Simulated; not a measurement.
Ideal shear of a crystal plane in InGaP$_{2}$

Method: DFT r2SCAN, scalar-relativistic, plane waves, PAW. Settings: plane waves to 500 eV, k-mesh 8×8×2 (Γ-centred), Gaussian smearing 0.05 eV. No spin polarisation. Energies are free energies at this smearing, counted from the undisturbed cell; pressure is positive in compression.

Reference structure (as given, not relaxed at this level; it stands at -1.9 GPa, and it needn't be the usual structure):

```
In Ga P
1.0
    -2.02737   -3.51151    0.00000
     2.02737   -3.51151    0.00000
     0.00000    0.00000   19.90303
In Ga P
3 3 6
Direct
  0.00000 0.00000 0.26850
  0.33333 0.33333 0.60183
  0.66667 0.66667 0.93516
  0.00000 0.00000 0.76847
  0.33333 0.33333 0.10180
  0.66667 0.66667 0.43514
  0.00000 0.00000 0.88782
  0.33333 0.33333 0.22116
  0.66667 0.66667 0.55449
  0.00000 0.00000 0.39821
  0.33333 0.33333 0.73154
  0.66667 0.66667 0.06487
```

The cut lies on the cell's a–b face, a (0 0 -1) plane (indices in the standard cell, whose axes needn't be the Cartesian ones shown) of area 14.24 Å², between layers 2.58 Å apart. Vector c is tilted by f times 1·a + 1·b (length 7.023 Å) with the atoms' Cartesian places fixed: one unrelaxed fault a cell. The traction is dγ/du, the slope of γ against the slip u in Å.

| f | γ (mJ/m²) | traction (GPa) |
| --- | --- | --- |
| 0.0000 | 0 | 0.0 |
| 0.0833 | 147 | 5.2 |
| 0.1667 | 616 | 10.4 |
| 0.2500 | 1246 | 9.6 |
| 0.3333 | 1557 | 0.0 |
| 0.4167 | 1364 | -4.7 |
| 0.5000 | 1144 | -2.2 |
| 0.5833 | 1117 | 1.0 |
| 0.6667 | 1180 | 0.0 |
| 0.7500 | 1003 | -6.3 |
| 0.8333 | 533 | -8.4 |
| 0.9167 | 135 | -4.7 |

Task: Read off the first barrier and the stress needed to climb it, and compare with Frenkel's sinusoid.

Result: The first sampled maximum lies at f = 0.333, a slip of 2.34 Å, with γ ≈ 1557 mJ/m², which stands in for the unstable fault energy γ_us, and the steepest sampled slope before it is 10.4 GPa. A sinusoid γ = γ_us sin²(πu/λ) with its maximum there has λ = 4.68 Å and a largest slope πγ_us/λ = 10.4 GPa (1 mJ/m² per Å = 0.01 GPa). The stand-in is too high: a rotation axis of order three or more passes through this point, so the curvature is the same in every direction of the plane and the point is a peak of the γ-surface, which slip goes round.

Task: Is there a metastable fault on this line?

Result: The samples dip to a local minimum of 1117 mJ/m² at f = 0.583. It lies off the rotation axes, between two maxima that lie on them, so it is most likely the pass between two peaks of the γ-surface: a saddle for slip across the line, a better estimate of γ_us, and no metastable fault.

The cut is rigid; relaxing the faces lowers these energies and usually the stresses. The start isn't at rest at this level: it stands under -1.9 GPa with forces up to 0.05 eV/Å, so these aren't the figures of the relaxed crystal.

Cost: 12 runs of about 24 core-minutes in all, on Oxide Virtual Turin-like Processor (Zen 5) (shared hosts).